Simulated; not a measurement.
# TaNi$_{2}$ (I4/mmm): electronic heat capacity and spin susceptibility from the density of states

Method: DFT PBE, scalar-relativistic, plane waves, PAW.

Cutoff 420 eV; k points 18×18×18 on the computed 3-atom cell (Γ-centred); Gaussian smearing, width 0.10 eV; no spin polarisation.

Relaxed cell: I4/mmm, a = 3.175 Å, b = 3.175 Å, c = 7.898 Å, α = 90.00°, β = 90.00°, γ = 90.00°, 3 atoms in the primitive cell. Whether it is the stable form of this composition wasn't checked.

The density of states at the Fermi level is 1.323 states/eV in the cell of 3 atoms (1 formula unit; both spins, tetrahedra on a 27×27×27 mesh).

What Sommerfeld coefficient and Pauli susceptibility does this give?

Per formula unit N(E_F) = 1.323 states/eV. γ = (π²/3) k_B² N(E_F) N_A = 2.357 mJ/(mol K²) per state/eV, so γ = 3.1 mJ/(mol K²), a mole of formula units. χ_P = μ_B² N(E_F) N_A = 3.23×10⁻⁵ emu/mol per state/eV gives 4.3×10⁻⁵ emu/mol. This is the bare band result: a measured γ of the same phase is as a rule larger by a factor 1 + λ from phonons and spin fluctuations, the spin part of χ is larger by the Stoner factor, and a measured χ also holds orbital and core terms. N(E_F) at one energy is sensitive to the mesh where the density of states has sharp peaks.

Spin-orbit coupling is left out, which matters for the bands of heavy elements.

A ferromagnetic start lost its moments in a first run, so spin was left out; other magnetic orders weren't tried.

Cost: 1 run of about 1.1 core-minutes, on AMD EPYC 9R45 (Zen 5) (shared hosts).